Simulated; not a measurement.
SrTl (Pm-3m): from strained cells to moduli

```
Sr Tl
1.0
     4.06476    0.00000    0.00000
     0.00000    4.06476    0.00000
     0.00000    0.00000    4.06476
Sr Tl
1 1
Cartesian
  0.0000 0.0000 0.0000
  2.0324 2.0324 2.0324
```

The conventional cell has a = 4.065 Å, b = 4.065 Å, c = 4.065 Å, α = 90.00°, β = 90.00°, γ = 90.00°. Sr (atom 1) is surrounded by 8 Tl at 3.52 Å. Around Tl (atom 2) lie 8 Sr at 3.52 Å.

Unless marked otherwise, the numbers come from r²SCAN, all-electron LAPW, scalar-relativistic. k mesh 12×12×12, strains of ±0.005, Fermi-Dirac smearing of 0.100 eV, basis error target 0.5 meV/atom. The cell was relaxed by PAW under this functional.

The cell is cubic and carries a residual pressure of 0.01 GPa at this level. Each strain component that symmetry leaves independent is applied at ±0.005, the ions relax wherever a strain frees them, and the stress (tension positive, GPa) is read. Shears are engineering strains, γ = 2ε.

```tsv
strain	size	σxx	σyy	σzz	σyz	σxz	σxy
xx	-0.005	-0.2364	-0.1197	-0.1197	0.0000	0.0000	0.0000
xx	+0.005	0.2134	0.1027	0.1027	0.0000	0.0000	0.0000
yz	-0.005	-0.0086	-0.0082	-0.0082	-0.1288	0.0000	0.0000
yz	+0.005	-0.0086	-0.0082	-0.0082	0.1288	0.0000	0.0000
```

A central difference gives one constant, for example C11 ≈ (0.2134 − (-0.2364))/(0.01) = 45.0 GPa; the program then imposes the crystal's symmetry on the whole matrix.

Q: What are the independent elastic constants?

A: C11 = 45.0, C12 = 22.2, C44 = 25.8 GPa.

Q: Do they meet the Born conditions?

A: C11 − C12 = 22.8, C11 + 2C12 = 89.4 and C44 = 25.8 GPa must all be positive, so the crystal is elastically stable; that says nothing yet of its phonons.

Q: What moduli does a random aggregate of grains have?

A: B = (C11 + 2C12)/3 = 29.8 GPa. G_V = (C11 − C12 + 3C44)/5 = 20.0 and G_R = 5(C11 − C12)C44/(4C44 + 3(C11 − C12)) = 17.1, so G_H = 18.6 GPa. Then E = 9BG/(3B + G) = 46.1 GPa, ν = (3B − 2G)/(6B + 2G) = 0.242 and B/G = 1.61, on the brittle side of Pugh's 1.75 (a rule of thumb).

Q: With the density of 7.220 g/cm³, how fast does sound travel, and what Debye temperature follows?

A: 

```json
{"direction": "[100]", "slow (m/s)": "1889", "middle (m/s)": "1889", "fast (m/s)": "2496"}
{"direction": "[110]", "slow (m/s)": "1255", "middle (m/s)": "1889", "fast (m/s)": "2868"}
{"direction": "[111]", "slow (m/s)": "1497", "middle (m/s)": "1497", "fast (m/s)": "2981"}
```

The mean of v⁻³ over directions and branches gives v_m = 1755 m/s and θ_D = (ħ/k_B) v_m (6π²n)^(1/3) = 162 K, n being atoms per volume. Young's modulus spans 30 to 60 GPa over directions, and the universal anisotropy index is 0.85.

Q: How far do the constants move if PAW replaces LAPW in the same cell?

A: 

```json
{"constant": "C11", "LAPW (GPa)": "45.0", "PAW (GPa)": "44.9", "difference": "-0.1"}
{"constant": "C12", "LAPW (GPa)": "22.2", "PAW (GPa)": "22.2", "difference": "0.0"}
{"constant": "C44", "LAPW (GPa)": "25.8", "PAW (GPa)": "25.8", "difference": "0.0"}
```

Q: How do the constants change if the ions are clamped to the homogeneous strain?

A: None moves by more than 0.3 GPa: by symmetry a homogeneous strain puts no force on these sites.

Q: What happens at 5 GPa (cell relaxed there)?

A: The volume falls to 0.8832 of its value, and C11 = 70.1, C12 = 42.1, C44 = 40.2 GPa (slopes of the stress), in this structure whether or not another phase takes over.

Caveats: responses of metals move with mesh and smearing; no spin-orbit coupling on heavy atoms; the frozen-core PAW files of the compared runs were fitted under PBE, their cores solved anew for this functional.

Time and hardware: 4 timed runs behind this (r2SCAN elastic-constant; inputs of 2 atoms) took 3 to 7.8 min of wall time each, on one thread of Arm Neoverse V1. Launch command: `dft run input.yaml --threads 1 --pin off --max-ram 2560MiB --backend cpu --events-out ev --progress --plain --runs-dir out`. The hosts were shared, and the program was a development build.
